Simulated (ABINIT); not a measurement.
The system is TaC.

```
CELL_PARAMETERS angstrom
0.00000 2.22300 2.22300
2.22300 0.00000 2.22300
2.22300 2.22300 0.00000
ATOMIC_POSITIONS crystal
Ta 0.00000 0.00000 0.00000
C 0.50000 0.50000 0.50000
```

Base run:

| Quantity | Value |
| --- | --- |
| Program | ABINIT 10.8.3 (patched build) |
| Functional | r2SCAN |
| Potentials or basis | PseudoDojo NC SR PBE v0.4.1 standard |
| Cutoff | 1333 eV |
| k mesh | 10 × 10 × 10 |
| Occupations | fermi-dirac, width 0.05 eV |
| Spin | no spin polarisation |

Its results: band gap on the k mesh none (metal or under the smearing width); pressure 2.8 GPa.

Q: The run is repeated on the same cell with these changes: potentials or basis from PseudoDojo NC SR PBE v0.4.1 standard to JTH PAW PBE v2.0; cutoff from 1333 eV to 626 eV. What comes out?

A: Band gap on the k mesh none (metal or under the smearing width); pressure 4.9 GPa.

Caveats: spin-orbit coupling is left out, which moves the levels of the heavy elements; a meta-GGA on potentials with a model core is unreliable (some runs); the potentials were made for another functional, which shifts forces and pressure (some runs); the PAW data sets were made with another functional, which shifts forces and pressure a little (some runs).

Run times: of two timed runs behind this (r2SCAN band structure; inputs of 2 atoms), the shorter took 47 s of wall time and the longer 4.8 min, on 4 MPI ranks of Arm Neoverse V1. Launch command: `mpirun --bind-to none -np 4 abinit run.abi > log 2>&1`. The hosts were shared with other jobs, which can slow a run.
